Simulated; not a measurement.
## LDA, PBE, PBEsol and r²SCAN on LiBr

```
CELL_PARAMETERS angstrom
0.00000 2.74450 2.74450
2.74450 0.00000 2.74450
2.74450 2.74450 0.00000
ATOMIC_POSITIONS crystal
Li 0.00000 0.00000 0.00000
Br 0.50000 0.50000 0.50000
```

Atom numbers follow the list: Li1, Br2.

The cell is COD entry 1011363, as deposited and not checked against the literature; nothing was relaxed. It is an old determination, and later ones may differ.

One fixed cell is solved with several functionals by LAPW (all electrons), scalar-relativistically. A positive pressure means that the functional wants a larger cell.

Settings: a Γ-centred 8×8×8 k mesh, Fermi–Dirac smearing of 0.03 eV, basis error target 1 meV/atom, no spin polarisation.

```
setting  P (GPa)  gap over the k mesh and a high-symmetry path (eV)  lowest level at Γ above −25 eV, from the valence-band top or, without a gap, the Fermi level (eV)
    PBE     0.32                                               4.96                                                                                             -13.46
    LDA    -2.65                                                  ?                                                                                             -13.53
 PBEsol        ?                                               4.79                                                                                             -13.49
 r²SCAN    -0.15                                               5.85                                                                                             -13.93
```

(1) What belongs in the row "LDA", column "gap over the k mesh and a high-symmetry path (eV)"?

(2) Give the missing entry: row "PBEsol", column "P (GPa)".

Results:

(1) 4.67.

(2) -1.14.

Cost: 4 timed runs behind this (inputs of 2 atoms) took 4 to 6.5 s of wall time each, on one thread of Arm Neoverse V1 (where recorded). Launch command: `dft run input.yaml --threads 1 --pin off --max-ram 2048MiB --backend cpu --events-out ev --progress --plain --runs-dir out`. Some hosts were shared, so the times are rough. The program was a development build.
